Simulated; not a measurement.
Level of theory: DFT PBE+D3(BJ), scalar-relativistic, plane waves, PAW. All cells share a 420 eV cutoff and Γ-centred k meshes spaced at most about 0.3 Å⁻¹ (about 0.25 or finer for metals, 2π included). No spin polarisation.

These are static total energies at zero pressure.

Compare these two cells of TaS2, each relaxed at this level.

A.

```cif
data_structure
_symmetry_space_group_name_H-M 'Fmm2'
_symmetry_Int_Tables_number 42
_cell_length_a 3.3105
_cell_length_b 12.0697
_cell_length_c 5.6975
_cell_angle_alpha 90.000
_cell_angle_beta 90.000
_cell_angle_gamma 90.000
_cell_volume 227.65
loop_
_atom_site_label
_atom_site_type_symbol
_atom_site_symmetry_multiplicity
_atom_site_Wyckoff_symbol
_atom_site_fract_x
_atom_site_fract_y
_atom_site_fract_z
_atom_site_occupancy
Ta1 Ta 4 a 0.50000 0.00000 0.42557 1
S1 S 8 c 0.50000 0.12985 0.75921 1
```

B.

```cif
data_structure
_symmetry_space_group_name_H-M 'R3m:H'
_symmetry_Int_Tables_number 160
_cell_length_a 3.3008
_cell_length_b 3.3008
_cell_length_c 17.8812
_cell_angle_alpha 90.000
_cell_angle_beta 90.000
_cell_angle_gamma 120.000
_cell_volume 168.72
loop_
_atom_site_label
_atom_site_type_symbol
_atom_site_symmetry_multiplicity
_atom_site_Wyckoff_symbol
_atom_site_fract_x
_atom_site_fract_y
_atom_site_fract_z
_atom_site_occupancy
Ta1 Ta 3 a 0.66667 0.33333 0.16666 1
S1 S 3 a 0.33333 0.66667 0.07889 1
S2 S 3 a 0.33333 0.66667 0.25411 1
```

**Question.** Which form is favoured at zero pressure, and by what margin per atom?

**Answer.** They are level within the accuracy (6 meV/atom apart, with B the lower in these runs). A has space group Fmm2 (No. 42), 19.0 Å³/atom and no gap on its mesh; B has the 3R molybdenite type, space group R3m (No. 160), 18.7 Å³/atom and no gap. In A, around Ta lie 6 S at 2.46–2.47 Å; S has 3 Ta at 2.46–2.47 Å. In B, Ta is surrounded by 6 S at 2.47 Å; S on its first site is surrounded by 3 Ta at 2.47 Å; S on its second site has 3 Ta at 2.47 Å. Origin: A, reached from a cell as deposited in COD; B, reached from a Materials Project cell. The lowest form computed isn't among them: it has space group P6_3/mmc (No. 194), 18.5 Å³/atom, is reached from a Materials Project cell and lies 5 meV/atom below the best shown.

For metals, differences of a few meV/atom aren't resolved. Spin–orbit coupling, which can matter for Ta, is left out. In Fmm2, R3m an odd number of electrons in the primitive cell allows no gap without spin; a larger cell or a magnetic state could open one. A magnetic state wasn't ruled out in cells without spin, among them Fmm2, R3m. Some types were kept out of the candidates beforehand, so the set may lack a known form.
